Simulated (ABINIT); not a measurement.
# LuH2 (Fm-3m) in ABINIT: further runs

Aim: see how the results for LuH2 move with the level of theory and the settings. Levels: RPBE, HCTH407. Tasks: band structure.

Program: ABINIT 10.8.3 (patched build). These are calculated values, not measurements. Logs are shortened: lines on timing, memory, paths and dates and some standing lists are left out, and cuts for length are marked. The log counts tension as positive stress, the text compression.

## Step 1: The crystal as given

It takes space group Fm-3m (No. 225, cubic). The conventional cell has a = 5.033 Å, b = 5.033 Å, c = 5.033 Å, α = 90.00°, β = 90.00°, γ = 90.00°. Lu (site symmetry m-3m) is surrounded by 8 H at 2.18 Å. H (site symmetry -43m) is surrounded by 4 Lu at 2.18 Å.

## Step 2: Band structure, RPBE

File run.abi:

```
# Datasets: ground state, then fixed potential
ndtset 2

# Pseudopotentials
pp_dirpath "./"
pseudos "Lu.GGA_PBE-JTH.xml, H.GGA_PBE-JTH.xml"

# Structure
acell 3.5588684297 3.5588684297 3.5588684297 Angstrom
rprim
     0.0000000000     0.7071067812     0.7071067812
     0.7071067812     0.0000000000     0.7071067812
     0.7071067812     0.7071067812     0.0000000000
ntypat 2
znucl 71 1
natom 3
typat 1 2 2
xred
     0.0000000000     0.0000000000     0.0000000000
     0.7500000000     0.7500000000     0.7500000000
     0.2500000000     0.2500000000     0.2500000000

# Plane-wave basis
ecut 680.284656 eV
pawecutdg 47.0

# Exchange and correlation
ixc 15

# Bands and occupations
occopt 3
tsmear 0.00183747

# SCF cycle
nstep 100

# Output
iomode 3
prtwf 0
prteig 0
prtebands 0
prtden1 1

# Dataset 1
kptopt1 1
ngkpt1 9 9 9
nshiftk1 1
shiftk1 0.0 0.0 0.0
nband1 18
tolvrs1 1.0e-9

# Dataset 2: bands along G-X-W-K-G-L-U-W-L-K
iscf2 -2
getden2 1
nband2 24
nbdbuf2 4
tolwfr2 1.0e-11
kptopt2 -9
ndivsm2 6
prteig2 1
prtvol2 -3
kptbounds2
     0.0000000000     0.0000000000     0.0000000000
     0.5000000000     0.0000000000     0.5000000000
     0.5000000000     0.2500000000     0.7500000000
     0.3750000000     0.3750000000     0.7500000000
     0.0000000000     0.0000000000     0.0000000000
     0.5000000000     0.5000000000     0.5000000000
     0.6250000000     0.2500000000     0.6250000000
     0.5000000000     0.2500000000     0.7500000000
     0.5000000000     0.5000000000     0.5000000000
     0.3750000000     0.3750000000     0.7500000000
```

Potentials or basis: JTH PAW PBE v2.0.

Started as:

```
$ abinit run.abi > log 2>&1
```

run.abo:

```text
.Version 10.8.3 of ABINIT
 DATASET    1 : space group Fm -3 m (#225); Bravais cF (face-center cubic)
================================================================================
 Values of the parameters that define the memory need for DATASET  1.
     intxc =       0    ionmov =       0      iscf =      17    lmnmax =      32
     lnmax =       8     mgfft =      32  mpssoang =       4    mqgrid =    3001
     natom =       3  nloc_mem =       2    nspden =       1   nspinor =       1
    nsppol =       1      nsym =      48    n1xccc =       1    ntypat =       2
    occopt =       3   xclevel =       2
       mpw =        1299          nfft =       32768          nkpt =          35
 PAW method is used; the additional fine FFT grid is defined by:
   mgfftf=        45    nfftf =     91125
================================================================================
================================================================================

 DATASET    2 : space group Fm -3 m (#225); Bravais cF (face-center cubic)
================================================================================
 Values of the parameters that define the memory need for DATASET  2.
     intxc =       0    ionmov =       0      iscf =      -2    lmnmax =      32
     lnmax =       8     mgfft =      32  mpssoang =       4    mqgrid =    3001
     natom =       3  nloc_mem =       2    nspden =       1   nspinor =       1
    nsppol =       1      nsym =      48    n1xccc =       1    ntypat =       2
    occopt =       3   xclevel =       2
       mpw =        1307          nfft =       32768          nkpt =         103
 PAW method is used; the additional fine FFT grid is defined by:
   mgfftf=        45    nfftf =     91125
================================================================================
================================================================================

--------------------------------------------------------------------------------
------------- Echo of variables that govern the present computation ------------
--------------------------------------------------------------------------------
 -outvars: echo values of preprocessed input variables --------
            acell      6.7252866503E+00  6.7252866503E+00  6.7252866503E+00 Bohr
              amu      1.74967000E+02  1.00794000E+00
             ecut      2.50000000E+01 Hartree
           getden1          0
           getden2          1
             iscf1         17
             iscf2         -2
              ixc          15
           jdtset        1    2
           kptopt1          1
           kptopt2         -9
         kptrlatt        9    0    0      0    9    0      0    0    9
          kptrlen1     6.05275799E+01
          kptrlen2     3.00000000E+01
            natom           3
            nband1         18
            nband2         24
           nbdbuf1          0
           nbdbuf2          4
           ndtset           2
           ndivsm1          0
           ndivsm2          6
            ngfft          32      32      32
          ngfftdg          45      45      45
             nkpt1         35
             nkpt2        103
            nstep         100
             nsym          48
           ntypat           2
           occopt           3
        pawecutdg      4.70000000E+01 Hartree
         pawxcdev           0
        prtebands           0
           prteig1          0
           prteig2          1
           prtvol1          0
           prtvol2         -3
            prtwf           0
[... 309 lines left out ...]
  3.90E-12  6.08E-12  7.39E-12  2.48E-12  8.35E-12  2.36E-10  4.96E-06  2.57E-05
 -1.8327E+00 -7.4831E-01 -7.4831E-01 -7.4831E-01 -1.0873E-01  4.3149E-02
  5.4205E-02  5.4205E-02  5.4205E-02  5.6706E-02  5.6706E-02  5.6706E-02
  2.2206E-01  2.8915E-01  2.8915E-01  2.8915E-01  3.9280E-01  3.9280E-01
  5.9355E-01  7.1007E-01  7.1007E-01  7.1007E-01  9.7463E-01  9.7467E-01
 Non-SCF case, kpt    2 (  0.02941  0.00000  0.02941), residuals and eigenvalues=
  4.67E-12  9.91E-12  6.30E-12  6.05E-12  1.68E-12  9.67E-12  6.98E-12  5.14E-12
  5.35E-12  3.51E-12  4.30E-12  9.68E-12  6.48E-12  3.17E-12  4.87E-12  9.80E-12
[... 799 lines left out ...]
  4.22E-12  3.29E-12  7.84E-12  4.37E-12  5.95E-12  3.65E-12  2.56E-12  6.12E-12
  9.73E-12  6.60E-12  3.20E-12  9.29E-12  1.50E-11  2.37E-11  7.48E-11  2.80E-08
 -1.8317E+00 -7.6057E-01 -7.5747E-01 -7.5228E-01  3.3223E-02  4.1950E-02
  5.3763E-02  5.4362E-02  5.4986E-02  5.5491E-02  5.6020E-02  5.8871E-02
  7.4757E-02  1.9149E-01  3.6400E-01  3.8810E-01  4.2596E-01  5.0284E-01
  5.5361E-01  6.1246E-01  6.2360E-01  7.2776E-01  8.5184E-01  9.2753E-01
 Non-SCF case, kpt  103 (  0.37500  0.37500  0.75000), residuals and eigenvalues=
  5.42E-12  2.67E-12  3.95E-12  5.71E-12  4.56E-12  5.82E-12  3.91E-12  4.72E-12
  8.51E-12  4.81E-12  7.25E-12  8.83E-12  3.99E-12  6.26E-12  8.69E-12  9.86E-12
  3.22E-12  4.07E-12  7.83E-12  6.07E-12  7.92E-12  4.73E-12  3.81E-11  1.02E-08
 -1.8317E+00 -7.6096E-01 -7.5717E-01 -7.5250E-01  3.5114E-02  4.2144E-02
  5.3819E-02  5.4355E-02  5.4880E-02  5.5471E-02  5.5985E-02  5.8677E-02
  7.6051E-02  1.8427E-01  3.7253E-01  3.8951E-01  4.2935E-01  4.9935E-01
  5.5247E-01  5.9835E-01  6.3215E-01  7.3873E-01  8.3269E-01  9.3006E-01

--- !ResultsGS
iteration_state: {dtset: 2, }
comment   : Summary of ground state results
lattice_vectors:
- [  0.0000000,   4.7554958,   4.7554958, ]
- [  4.7554958,   0.0000000,   4.7554958, ]
- [  4.7554958,   4.7554958,   0.0000000, ]
lattice_lengths: [   6.72529,    6.72529,    6.72529, ]
lattice_angles: [ 60.000,  60.000,  60.000, ] # degrees, (23, 13, 12)
lattice_volume:   2.1508860E+02
convergence: {deltae:  0.000E+00, res2:  0.000E+00, residm:  9.991E-12, diffor:  0.000E+00, }
etotal    :  -2.78750420E+02
entropy   :   0.00000000E+00
fermie    :   2.36015130E-01
cartesian_stress_tensor: null
pressure_GPa: null
xred      :
- [  0.0000E+00,   0.0000E+00,   0.0000E+00, Lu]
- [  7.5000E-01,   7.5000E-01,   7.5000E-01,  H]
- [  2.5000E-01,   2.5000E-01,   2.5000E-01,  H]
cartesian_forces: null
force_length_stats: {min: null, max: null, mean: null, }
...

 Integrated electronic density in atomic spheres:
 ------------------------------------------------
 Atom  Sphere_radius  Integrated_density
    1        2.50723         22.72559393
    2        0.99495          0.46983142
    3        0.99495          0.46983142

================================================================================

 ----iterations are completed or convergence reached----

 Mean square residual over all n,k,spin=   55.050E-13; max=  99.909E-13
 reduced coordinates (array xred) for    3 atoms
       0.000000000000      0.000000000000      0.000000000000
       0.750000000000      0.750000000000      0.750000000000
       0.250000000000      0.250000000000      0.250000000000

 cartesian coordinates (angstrom) at end:
    1      0.00000000000000     0.00000000000000     0.00000000000000
    2      3.77475000005920     3.77475000005920     3.77475000005920
    3      1.25825000001973     1.25825000001973     1.25825000001973
 length scales=  6.725286650272  6.725286650272  6.725286650272 bohr
              =  3.558868429700  3.558868429700  3.558868429700 angstroms
 Eigenvalues (hartree) for nkpt= 103  k points:
 kpt#   1, nband= 24, wtk=  1.00000, kpt=  0.0000  0.0000  0.0000 (reduced coord)
  -1.83268   -0.74831   -0.74831   -0.74831   -0.10873    0.04315    0.05420    0.05420
   0.05420    0.05671    0.05671    0.05671    0.22206    0.28915    0.28915    0.28915
   0.39280    0.39280    0.59355    0.71007    0.71007    0.71007    0.97463    0.97467
 kpt#   2, nband= 24, wtk=  1.00000, kpt=  0.0294  0.0000  0.0294 (reduced coord)
  -1.83267   -0.74845   -0.74835   -0.74835   -0.10776    0.04313    0.05420    0.05422
   0.05422    0.05668    0.05668    0.05668    0.21545    0.28976    0.28976    0.29682
   0.39090    0.39326    0.58976    0.71069    0.71069    0.71686    0.95960    0.96011
 kpt#   3, nband= 24, wtk=  1.00000, kpt=  0.0588  0.0000  0.0588 (reduced coord)
  -1.83265   -0.74888   -0.74849   -0.74849   -0.10486    0.04310    0.05420    0.05426
   0.05426    0.05662    0.05662    0.05662    0.20085    0.29159    0.29159    0.31462
   0.38517    0.39461    0.58132    0.71241    0.71241    0.73373    0.93343    0.93399
 kpt#   4, nband= 24, wtk=  1.00000, kpt=  0.0882  0.0000  0.0882 (reduced coord)
  -1.83261   -0.74957   -0.74871   -0.74871   -0.10008    0.04304    0.05420    0.05432
   0.05432    0.05651    0.05652    0.05652    0.18391    0.29464    0.29464    0.33687
   0.37561    0.39684    0.57296    0.71475    0.71475    0.75359    0.90665    0.90737
 kpt#   5, nband= 24, wtk=  1.00000, kpt=  0.1176  0.0000  0.1176 (reduced coord)
[... 381 lines left out ...]
   0.05539    0.05540    0.05607    0.05840    0.07398    0.21221    0.34067    0.39757
   0.42826    0.49167    0.57100    0.57944    0.63698    0.72681    0.89254    0.92465
 kpt# 101, nband= 24, wtk=  1.00000, kpt=  0.4000  0.4000  0.7000 (reduced coord)
  -1.83171   -0.76067   -0.75709   -0.75201    0.02948    0.04178    0.05374    0.05433
   0.05517    0.05546    0.05605    0.05884    0.07370    0.20108    0.35280    0.39087
   0.42602    0.49914    0.56099    0.60495    0.62564    0.72461    0.87260    0.92557
 kpt# 102, nband= 24, wtk=  1.00000, kpt=  0.3875  0.3875  0.7250 (reduced coord)
  -1.83169   -0.76057   -0.75747   -0.75228    0.03322    0.04195    0.05376    0.05436
   0.05499    0.05549    0.05602    0.05887    0.07476    0.19149    0.36400    0.38810
   0.42596    0.50284    0.55361    0.61246    0.62360    0.72776    0.85184    0.92753
 kpt# 103, nband= 24, wtk=  1.00000, kpt=  0.3750  0.3750  0.7500 (reduced coord)
  -1.83167   -0.76096   -0.75717   -0.75250    0.03511    0.04214    0.05382    0.05435
   0.05488    0.05547    0.05599    0.05868    0.07605    0.18427    0.37253    0.38951
   0.42935    0.49935    0.55247    0.59835    0.63215    0.73873    0.83269    0.93006

== END DATASET(S) ==============================================================
================================================================================

 -outvars: echo values of variables after computation  --------
            acell      6.7252866503E+00  6.7252866503E+00  6.7252866503E+00 Bohr
           etotal1    -2.7875041951E+02
            fcart1    -0.0000000000E+00 -0.0000000000E+00 -0.0000000000E+00
                      -0.0000000000E+00 -0.0000000000E+00 -0.0000000000E+00
                      -0.0000000000E+00 -0.0000000000E+00 -0.0000000000E+00
            rprim      0.0000000000E+00  7.0710678120E-01  7.0710678120E-01
                       7.0710678120E-01  0.0000000000E+00  7.0710678120E-01
                       7.0710678120E-01  7.0710678120E-01  0.0000000000E+00
           strten1    -6.3921040097E-05 -6.3921040097E-05 -6.3921040097E-05
                       0.0000000000E+00  0.0000000000E+00  0.0000000000E+00
           xangst      0.0000000000E+00  0.0000000000E+00  0.0000000000E+00
                       3.7747500001E+00  3.7747500001E+00  3.7747500001E+00
                       1.2582500000E+00  1.2582500000E+00  1.2582500000E+00
             xred      0.0000000000E+00  0.0000000000E+00  0.0000000000E+00
                       7.5000000000E-01  7.5000000000E-01  7.5000000000E-01
                       2.5000000000E-01  2.5000000000E-01  2.5000000000E-01
 Calculation completed.
```

Run time: 3.1 min. Hardware: 1 thread of Arm Neoverse V1, shared host; peak memory 0.17 GiB.

Results:

```
Free energy                                           : -7585.1853 eV
Pressure                                              : 1.9 GPa
Band gap on the k mesh                                : none (metal or under the smearing width)
Valence electrons inside the program's atomic spheres : Lu 22.73; H 0.47
```

Levels at the corners of the path, in eV from the Fermi level:
| point | band 10 | band 11 | band 12 | band 13 | band 14 | band 15 | band 16 | band 17 |
| --- | --- | --- | --- | --- | --- | --- | --- | --- |
| Γ | -4.88 | -4.88 | -4.88 | -0.38 | 1.45 | 1.45 | 1.45 | 4.27 |
| X | -4.92 | -4.91 | -4.91 | -4.15 | -2.30 | 5.98 | 6.06 | 6.06 |
| W | -4.92 | -4.91 | -4.60 | -4.60 | -1.11 | 1.85 | 6.08 | 6.50 |
| K | -4.91 | -4.90 | -4.83 | -4.35 | -1.41 | 3.71 | 4.18 | 5.26 |
| Γ | -4.88 | -4.88 | -4.88 | -0.38 | 1.45 | 1.45 | 1.45 | 4.27 |
| L | -4.90 | -4.90 | -4.88 | -4.10 | 1.51 | 1.51 | 5.11 | 5.78 |
| U | -4.91 | -4.90 | -4.83 | -4.35 | -1.41 | 3.71 | 4.18 | 5.26 |
| W | -4.92 | -4.91 | -4.60 | -4.60 | -1.11 | 1.85 | 6.08 | 6.50 |
| L | -4.90 | -4.90 | -4.88 | -4.10 | 1.51 | 1.51 | 5.11 | 5.78 |
| K | -4.91 | -4.90 | -4.83 | -4.35 | -1.41 | 3.71 | 4.18 | 5.26 |

Caveat: the PAW data sets were made with another functional, which shifts forces and pressure a little; spin-orbit coupling is left out, which moves the levels of the heavy elements.

## Step 3: Band structure, HCTH407

Changes to run.abi since step 2:

```diff
@@ -8,7 +8,7 @@
 # Structure
-acell 3.5588684297 3.5588684297 3.5588684297 Angstrom
+acell 3*1.0
 rprim
-     0.0000000000     0.7071067812     0.7071067812
-     0.7071067812     0.0000000000     0.7071067812
-     0.7071067812     0.7071067812     0.0000000000
+     0.0000000000     4.7554957926     4.7554957926
+     4.7554957926     0.0000000000     4.7554957926
+     4.7554957926     4.7554957926     0.0000000000
 ntypat 2
@@ -23,3 +23,3 @@
 # Plane-wave basis
-ecut 680.284656 eV
+ecut 25.0
 pawecutdg 47.0
@@ -27,3 +27,3 @@
 # Exchange and correlation
-ixc 15
+ixc 27
 
@@ -41,3 +41,7 @@
 prtebands 0
+enunit 1
 prtden1 1
+prtvha1 1
+prtvclmb1 1
+prtpot1 1
 
@@ -58,3 +62,3 @@
 kptopt2 -9
-ndivsm2 6
+ndivsm2 8
 prteig2 1
```

Potentials or basis: JTH PAW PBE v2.0.

Started as:

```
$ abinit run.abi > log 2>&1
```

run.abo:

```text
.Version 10.8.3 of ABINIT
 DATASET    1 : space group Fm -3 m (#225); Bravais cF (face-center cubic)
================================================================================
 Values of the parameters that define the memory need for DATASET  1.
     intxc =       0    ionmov =       0      iscf =       7    lmnmax =      32
     lnmax =       8     mgfft =      32  mpssoang =       4    mqgrid =    3001
     natom =       3  nloc_mem =       2    nspden =       1   nspinor =       1
    nsppol =       1      nsym =      48    n1xccc =       1    ntypat =       2
    occopt =       3   xclevel =       2
       mpw =        1299          nfft =       32768          nkpt =          35
 PAW method is used; the additional fine FFT grid is defined by:
   mgfftf=        45    nfftf =     91125
================================================================================
================================================================================

 DATASET    2 : space group Fm -3 m (#225); Bravais cF (face-center cubic)
================================================================================
 Values of the parameters that define the memory need for DATASET  2.
     intxc =       0    ionmov =       0      iscf =      -2    lmnmax =      32
     lnmax =       8     mgfft =      32  mpssoang =       4    mqgrid =    3001
     natom =       3  nloc_mem =       2    nspden =       1   nspinor =       1
    nsppol =       1      nsym =      48    n1xccc =       1    ntypat =       2
[... 2066 lines left out ...]
 kpt# 137, nband= 24, wtk=  1.00000, kpt=  0.3929  0.3929  0.7143 (reduced coord)
 -50.46482  -21.19044  -21.10957  -20.97529    0.10808    0.14777    0.19788    0.20893
   0.22570    0.23429    0.24721    0.89062    1.58912    5.07597    9.63546   10.48932
  11.34523   13.38391   14.87691   16.31907   16.67947   19.57500   22.86385   25.14319
 kpt# 138, nband= 24, wtk=  1.00000, kpt=  0.3839  0.3839  0.7321 (reduced coord)
 -50.46448  -21.19308  -21.11069  -20.97984    0.11096    0.15874    0.19859    0.20906
   0.22335    0.23414    0.24672    0.93010    1.61905    4.90878    9.83488   10.47201
  11.36628   13.39264   14.79468   16.40926   16.60406   19.70544   22.44548   25.19819
 kpt# 139, nband= 24, wtk=  1.00000, kpt=  0.3750  0.3750  0.7500 (reduced coord)
 -50.46427  -21.20123  -21.10368  -20.98377    0.11161    0.16786    0.19962    0.20874
   0.22191    0.23359    0.24614    0.94751    1.64569    4.77909    9.98989   10.51199
  11.43919   13.29947   14.80365   16.13306   16.75330   19.93705   22.05525   25.25531

== END DATASET(S) ==============================================================
================================================================================

 -outvars: echo values of variables after computation  --------
            acell      1.0000000000E+00  1.0000000000E+00  1.0000000000E+00 Bohr
           etotal1    -2.8093708411E+02
            fcart1    -2.3592398324E-30  2.3592398324E-30  2.3592398324E-30
                      -4.1286697066E-30  5.8980995809E-31  1.1206389204E-29
                       6.4879095390E-30 -2.9490497904E-30 -1.3565629036E-29
            rprim      0.0000000000E+00  4.7554957926E+00  4.7554957926E+00
                       4.7554957926E+00  0.0000000000E+00  4.7554957926E+00
                       4.7554957926E+00  4.7554957926E+00  0.0000000000E+00
           strten1    -4.3730491394E-05 -4.3730491394E-05 -4.3730491394E-05
                       0.0000000000E+00  0.0000000000E+00  0.0000000000E+00
           xangst      0.0000000000E+00  0.0000000000E+00  0.0000000000E+00
                       3.7747499974E+00  3.7747499974E+00  3.7747499974E+00
                       1.2582499991E+00  1.2582499991E+00  1.2582499991E+00
             xred      0.0000000000E+00  0.0000000000E+00  0.0000000000E+00
                       7.5000000000E-01  7.5000000000E-01  7.5000000000E-01
                       2.5000000000E-01  2.5000000000E-01  2.5000000000E-01
 Calculation completed.
```

Wall time 3.7 min (1 thread of Arm Neoverse V1, shared host); peak memory 0.19 GiB.

What came out:

```yaml
Free_energy: -7644.6875 eV
Pressure: 1.3 GPa
Band_gap_on_the_k_mesh: none (metal or under the smearing width)
Valence_electrons_inside_the_program's_atomic_spheres: Lu 22.74; H 0.48
```

Levels at the corners of the path, in eV from the Fermi level:
| point | band 9 | band 10 | band 11 | band 12 | band 13 | band 14 | band 15 | band 16 | band 17 | band 18 |
| --- | --- | --- | --- | --- | --- | --- | --- | --- | --- | --- |
| Γ | -5.98 | -5.93 | -5.93 | -5.93 | -0.50 | 1.55 | 1.55 | 1.55 | 4.32 | 4.32 |
| X | -5.96 | -5.95 | -5.95 | -5.36 | -4.33 | -2.28 | 5.97 | 6.02 | 6.02 | 6.74 |
| W | -5.98 | -5.96 | -5.95 | -4.84 | -4.84 | -1.14 | 2.01 | 6.03 | 6.53 | 6.53 |
| K | -5.97 | -5.96 | -5.95 | -5.24 | -4.55 | -1.41 | 3.80 | 4.32 | 5.25 | 7.11 |
| Γ | -5.98 | -5.93 | -5.93 | -5.93 | -0.50 | 1.55 | 1.55 | 1.55 | 4.32 | 4.32 |
| L | -5.97 | -5.94 | -5.94 | -5.93 | -4.26 | 1.62 | 1.62 | 4.82 | 5.75 | 5.75 |
| U | -5.97 | -5.96 | -5.95 | -5.24 | -4.55 | -1.41 | 3.80 | 4.32 | 5.25 | 7.11 |
| W | -5.98 | -5.96 | -5.95 | -4.84 | -4.84 | -1.14 | 2.01 | 6.03 | 6.53 | 6.53 |
| L | -5.97 | -5.94 | -5.94 | -5.93 | -4.26 | 1.62 | 1.62 | 4.82 | 5.75 | 5.75 |
| K | -5.97 | -5.96 | -5.95 | -5.24 | -4.55 | -1.41 | 3.80 | 4.32 | 5.25 | 7.11 |

Caveat: the PAW data sets were made with another functional, which shifts forces and pressure a little; spin-orbit coupling is left out, which moves the levels of the heavy elements.
